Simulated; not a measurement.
A plane-wave DFT run (scalar-relativistic PAW potentials unless the input names others): input and command.

```yaml
crystal:
  lattice:
    - [4.8581400452, 0.05097894, -0.0385910576]
    - [0.10641247, 10.263376319, -0.0388405516]
    - [-4.315207584, -0.0759725426, 8.310133546]
  atoms:
    - { symbol: Mg, position: [-0.0060204913, 0.4996992834, 0.4971205944] }
    - { symbol: Mg, position: [0.0165093478, 4.41678e-05, 0.0021150543] }
    - { symbol: H, position: [0.5143528358, 0.1821959803, 0.6799785245] }
    - { symbol: H, position: [0.5050621409, 0.3159236009, 0.1739463152] }
    - { symbol: H, position: [0.489085704, 0.8179167884, 0.3275730803] }
    - { symbol: H, position: [0.4896580728, 0.6801285535, 0.8232115079] }
    - { symbol: S, position: [0.6981855748, 0.394327042, 0.7340775501] }
    - { symbol: S, position: [0.6819690718, 0.1051485834, 0.2360820817] }
    - { symbol: S, position: [0.3089517193, 0.6033339464, 0.2645356816] }
    - { symbol: S, position: [0.3044760907, 0.9019154384, 0.7602718345] }
    - { symbol: O, position: [0.2652014879, 0.6900368697, 0.7462698692] }
    - { symbol: O, position: [0.2815163523, 0.8106143698, 0.254420623] }
    - { symbol: O, position: [0.7260836924, 0.3084041025, 0.2512800184] }
    - { symbol: O, position: [0.7186191548, 0.1894542312, 0.748236574] }
    - { symbol: O, position: [0.4077075791, 0.3946496549, 0.5860695642] }
    - { symbol: O, position: [0.3893863347, 0.1063408305, 0.0921773943] }
    - { symbol: O, position: [0.5992676556, 0.609556619, 0.4095758438] }
    - { symbol: O, position: [0.6080487827, 0.890464995, 0.9118595905] }
    - { symbol: O, position: [0.2586145, 0.6538183602, 0.608280432] }
    - { symbol: O, position: [0.2670383143, 0.848799754, 0.1076556883] }
    - { symbol: O, position: [0.7500551537, 0.349672772, 0.3970979486] }
    - { symbol: O, position: [0.7293950917, 0.1425640401, 0.894890986] }
    - { symbol: O, position: [0.9299958109, 0.4354227165, 0.6876672929] }
    - { symbol: O, position: [0.9399649292, 0.0627269364, 0.1947081668] }
    - { symbol: O, position: [0.0570065132, 0.5664943521, 0.3074243385] }
    - { symbol: O, position: [0.0698626221, 0.9403441322, 0.8034711182] }
basis:
  ecutwfc: 30
kpoints:
  mp_grid: { grid: [6, 4, 4] }
hamiltonian:
  xc: pbe
  dispersion: d3bj
scf:
  occupations: { method: gaussian, width: 0.02 }
  max_iter: 100
output:
  forces: true
  eigenvalues: true
  stress: true
```

```bash
dft run input.yaml --threads 4 --pin off --max-ram 7168MiB --backend cpu --events-out ev --progress --plain --runs-dir out
```

Abridged log:
```
Basis set: ecut = 30 eV, 153 PW (Γ), exchange–correlation on 18×40×36 points (8 copies of the dense FFT grid, shifted against one another)
Bands: 98, of which v1, the nominal top of the filled ones, is band 72 counted from 1 (71 counted from 0)
Symmetry: 1 space group operations
k-points: 52 of 96 (time reversal used)
SCF iter   1: F=—  HF=-14324.395763 eV  |F-HF|=—  |Δ(HF+E_count)|=         —  Δρ=8.64e-1  dr2=3.88e3  ethr=1.77e-3  ⟨swp⟩=1.0  Hψ=8010  notcnv=0
SCF iter   2: F=—  HF=-11668.558816 eV  |F-HF|=—  |Δ(HF+E_count)|=    2.66e3  Δρ=1.27e-1  dr2=2.08e2  ethr=1.77e-3  ⟨swp⟩=6.2  Hψ=16122  notcnv=0  defer=1009
SCF iter   3: F=—  HF=-11553.125510 eV  |F-HF|=—  |Δ(HF+E_count)|=    1.15e2  Δρ=3.38e-2  dr2=2.34e1  ethr=1.77e-3  ⟨swp⟩=7.8  Hψ=13351  notcnv=0  defer=1019
SCF iter   4: F=—  HF=-11541.254709 eV  |F-HF|=—  |Δ(HF+E_count)|=    1.19e1  Δρ=9.97e-3  dr2=1.93e0  ethr=1.77e-3  ⟨swp⟩=6.2  Hψ=10330  notcnv=0  defer=1008
SCF iter   5: F=—  HF=-11540.594114 eV  |F-HF|=—  |Δ(HF+E_count)|=   6.61e-1  Δρ=1.72e-3  dr2=3.48e-2  ethr=1.34e-3  ⟨swp⟩=4.4  Hψ=7549  notcnv=0  defer=1008
SCF iter   6: F=—  HF=-11540.590398 eV  |F-HF|=—  |Δ(HF+E_count)|=   3.72e-3  Δρ=3.06e-4  dr2=1.11e-3  ethr=2.41e-5  ⟨swp⟩=5.7  Hψ=8669  notcnv=0  defer=1013
SCF iter   7: F=—  HF=-11540.590347 eV  |F-HF|=—  |Δ(HF+E_count)|=   5.10e-5  Δρ=6.26e-5  dr2=5.19e-5  ethr=7.72e-7  ⟨swp⟩=3.0  Hψ=8214  notcnv=0  defer=1005
SCF iter   8: F=—  HF=-11536.004511 eV  |F-HF|=—  |Δ(HF+E_count)|=    4.59e0  Δρ=1.96e-4  dr2=2.41e-4  ethr=3.60e-8  ⟨swp⟩=5.8  Hψ=14527  notcnv=0  defer=1003
SCF iter   9: F=—  HF=-11536.004488 eV  |F-HF|=—  |Δ(HF+E_count)|=   2.33e-5  Δρ=1.59e-4  dr2=1.61e-4  ethr=3.60e-8  ⟨swp⟩=1.0  Hψ=4157  notcnv=0  defer=1002
SCF iter  10: F=—  HF=-11536.004442 eV  |F-HF|=—  |Δ(HF+E_count)|=   4.53e-5  Δρ=2.96e-5  dr2=5.55e-6  ethr=3.60e-8  ⟨swp⟩=2.8  Hψ=6260  notcnv=0  defer=1002
SCF iter  11: F=-11536.004441 eV  HF=-11536.004441 eV  |F-HF|=1.49e-8  |Δ(HF+E_count)|=   1.44e-6  Δρ=2.33e-6  dr2=3.66e-8  ethr=6.94e-11  ⟨swp⟩=16.8  Hψ=35198  notcnv=0
SCF 1 converged in 11 iterations: F = -11536.004441 eV  dr2 = 3.66e-8
SCF converged after 11 iterations
Free energy (F): -11536.004441 eV
Harris-Foulkes:  -11536.004441 eV  (|F-HF|=1.49e-8)
Internal energy: -11536.003584 eV  (E = F + TS)
E sigma→0 (E₀):  -11536.004012 eV
Entropy (-TS):   -0.000857 eV (-0.033 meV/atom)
Fermi energy:    15.840999 eV
  E_disp       = -2.027946  (pairwise vdW)
--- Forces (eV/Å), atoms counted from 1 ---
  atom   1  Mg    14.25479430    11.07056999    10.10887672
  atom   2  Mg   -13.42538817   -11.05476704    -9.46860618
  atom   3  H    -66.31970064    -7.83732744   -60.50375568
  atom   4  H    -51.61629365     6.17913252   -50.86048283
  atom   5  H     60.12749088     7.86279481    59.28747481
  atom   6  H     50.03940402    -6.51284314    49.99059148
  atom   7  S    -50.52172454   -14.16437890   161.12983082
  atom   8  S    -23.84421096     0.38771762   150.87203555
  atom   9  S     29.93330822    -2.95372141  -154.48497530
  atom  10  S     73.32722027    -6.51385748  -143.84906294
  atom  11  O   -130.38048742    39.00226274   126.12682508
  atom  12  O   -123.77194246   -27.47532769    86.00021560
  atom  13  O    114.63449411   -29.92083725  -106.72810311
  atom  14  O    123.24497092    30.87776984   -69.58479699
  atom  15  O    -45.00112515   -29.80205195  -115.86677870
  atom  16  O    -30.72138789    47.42453187  -105.15565847
  atom  17  O     39.82954342    43.21965317   113.59831493
  atom  18  O     37.90294693   -40.29735801    98.90556532
  atom  19  O    113.45571375     5.13937877  -140.53989866
  atom  20  O    100.60017957   -27.35336773  -104.12285250
  atom  21  O   -102.41252155   -25.99874842   113.54116497
  atom  22  O   -103.80209793    17.49841528    87.60729449
  atom  23  O    111.38905171    30.95171165    17.83913856
  atom  24  O     86.69471807   -21.92110291    22.42018112
  atom  25  O    -91.69755005   -17.94602122   -22.25792819
  atom  26  O   -122.06112742    30.20062590   -14.15313865
--- Stress (GPa, compression-positive) ---
     -369.412886       6.930225      69.264781
        6.930225    -684.442122      -2.735209
       69.264781      -2.735209    -316.695855
  P = ⅓ Tr σ = -456.8503 GPa (-4568.503 kbar)
```

Q: What is wrong with this input?

A: The fault is a cutoff far too low (basis.ecutwfc: 420 → 30, the first being the value of the sound run). Setting it back cures it. The log, from which this was withheld above, says: «Warning: basis.ecutwfc = 30 eV is below the records' recommended 420 eV, and the density's cutoff is lower with it unless basis.ecutrho_ratio is high enough to keep the records' density cutoff: compare with a run at a higher cutoff» The run converged all the same, with an energy at zero smearing 194.1 eV/atom above the reference's, pressure -456.85 GPa, largest force 185.548 eV/Å, no gap on the mesh, so convergence alone doesn't show that an input is right. A reference run from the same start on usual settings converged with pressure 6.60 GPa, largest force 4.929 eV/Å, gap on the mesh 1.67 eV.

The run took 8.9 s on 4 threads of Arm Neoverse N1 (shared host), peak memory 0.41 GiB.